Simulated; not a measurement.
## SnPd3: stiffness from a series of strains

```xyz
4
Lattice="3.9670 0.0000 0.0000 0.0000 3.9670 0.0000 0.0000 0.0000 3.9670" Properties=species:S:1:pos:R:3 pbc="T T T"
Sn    0.0000    0.0000    0.0000
Pd    1.9835    1.9835    0.0000
Pd    0.0000    1.9835    1.9835
Pd    1.9835    0.0000    1.9835
```

Atoms are numbered in the order listed.

The cell is COD entry 9004160, as deposited and not checked against the literature; nothing was relaxed.

Spin polarisation is left out, and whether a magnetic state lies lower isn't shown here.

Spin–orbit coupling is left out, though it moves levels of the heavy atoms by tenths of an eV or more.

The calculation used an electronic-structure code, DFT, PBEsol, all-electron LAPW, scalar-relativistic.

Sampling and basis: a Γ-centred 8×8×8 k mesh, Fermi–Dirac smearing of 0.05 eV, basis error target 1 meV/atom, no spin polarisation.

The strain is applied along the Cartesian axes of the cell as listed (the other components stay zero). Fractional coordinates are held (clamped ions).

σ is the change of stress from the unstrained cell, whose pressure is 0.94 GPa (positive in compression); in σ tension is positive, so slopes are stress–strain coefficients at that pressure. In a metal the k mesh adds noise.

Only quantities that a quadratic follows smoothly over the whole series are listed; rougher ones are left out.

| εzz | σzz (GPa) | σxx (GPa) |
| --- | --- | --- |
| -0.0200 | -5.34 | -3.25 |
| 0.0000 | 0.00 | 0.00 |
| 0.0100 | 2.43 | 1.45 |
| 0.0200 | 4.72 | 2.79 |

Q: Fit the series and read off the stiffness at zero strain.

A: Least-squares fits y = p0 + p1 x + p2 x² to the rows give σzz (GPa): p1 = 251, p2 = -770; σxx (GPa): p1 = 151, p2 = -570. So C11 = 251 GPa and C12 = 151 GPa, which gives B = (C11 + 2 C12)/3 = 184 GPa.

Q: One run, at εzz = -0.0100, is withheld. Predict its row.

A: The fits give -2.59, -1.57; the run gave -2.59, -1.56.

Run times: 5 timed runs behind this (inputs of 4 atoms) took 48 s to 1.8 min of wall time each (median 49 s), on one thread of AMD EPYC 9R45 (Zen 5) or Arm Neoverse V1. Launch command: `dft run input.yaml --threads 1 --pin off --max-ram 4096MiB --backend cpu --events-out ev --progress --plain --runs-dir out`. The hosts were shared, and the program was a development build.
